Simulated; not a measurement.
⁹¹Zr NMR of the central transition in ZrSe₃

Cell: a COD entry, taken as it stands.

```
Zr Se
1.0
     5.41000    0.00000    0.00000
     0.00000    3.77000    0.00000
    -1.23347    0.00000    9.36915
Zr Se
2 6
Direct
  0.71500 0.25000 0.34300
  0.28500 0.75000 0.65700
  0.88800 0.75000 0.16900
  0.11200 0.25000 0.83100
  0.45500 0.75000 0.17500
  0.54500 0.25000 0.82500
  0.76400 0.75000 0.55300
  0.23600 0.25000 0.44700
```

Atom numbers follow the list; atoms alike are taken as one site, whose name carries the number of the first.

The numbers come from a DFT calculation (PBE, plane waves and PAW, scalar-relativistic, 420 eV cutoff, Γ-centred 8×12×5 k-points, Fermi–Dirac smearing 0.02 eV).

⁹¹Zr has I = 5/2 and Q = -176.0 mb (Pyykkö 2018); at 14.1 T its Larmor frequency is ν₀ = 56.0 MHz. Only the quadrupole interaction is simulated: positions count from each site's isotropic chemical shift, and J coupling is left out, as are shift anisotropy and dipolar coupling, which fast spinning averages.

Simulated pattern of one Zr site (fast magic-angle spinning, Gaussian broadening 0.1 kHz):

```json
{"offset (kHz)": "-1.694", "height": "0"}
{"offset (kHz)": "-1.616", "height": "6"}
{"offset (kHz)": "-1.539", "height": "15"}
{"offset (kHz)": "-1.461", "height": "18"}
{"offset (kHz)": "-1.384", "height": "19"}
{"offset (kHz)": "-1.306", "height": "20"}
{"offset (kHz)": "-1.229", "height": "22"}
{"offset (kHz)": "-1.151", "height": "23"}
{"offset (kHz)": "-1.074", "height": "26"}
{"offset (kHz)": "-0.996", "height": "31"}
{"offset (kHz)": "-0.919", "height": "53"}
{"offset (kHz)": "-0.841", "height": "91"}
{"offset (kHz)": "-0.764", "height": "100"}
{"offset (kHz)": "-0.686", "height": "72"}
{"offset (kHz)": "-0.608", "height": "55"}
{"offset (kHz)": "-0.531", "height": "46"}
{"offset (kHz)": "-0.453", "height": "40"}
{"offset (kHz)": "-0.376", "height": "36"}
{"offset (kHz)": "-0.298", "height": "33"}
{"offset (kHz)": "-0.221", "height": "31"}
{"offset (kHz)": "-0.143", "height": "29"}
{"offset (kHz)": "-0.066", "height": "25"}
{"offset (kHz)": "0.012", "height": "11"}
{"offset (kHz)": "0.089", "height": "1"}
```

(1) Which |C_Q| and η does the pattern imply?

Answers

(1) The pattern spans 1.61 kHz before broadening and its centre of gravity is at -0.732 kHz, which fixes P_Q; the places of the horns and steps fix η. That gives P_Q = 2.61 MHz, |C_Q| = 2.29 MHz and η = 0.96. The sign of C_Q can't be read from the pattern.

The largest force is 0.4 eV/Å, so the atoms aren't at the calculated equilibrium and relaxing them would move these values. Without spin–orbit coupling (the program notes it for Zr) the gradients can shift by some per cent, and by up to a factor of two, as the program warns. With a gap of 0.4 eV on this mesh, the gradients can still move by some per cent as the k-mesh gets denser.

The run took 2.7 min of wall time (2.7 min of CPU time) and 1.4 GiB at its peak, on 1 thread of Arm Neoverse V2 (aarch64; 8 cores open to the job, memory cap 3.0 GiB, no GPU), a shared host with a load of 0.8 a core.
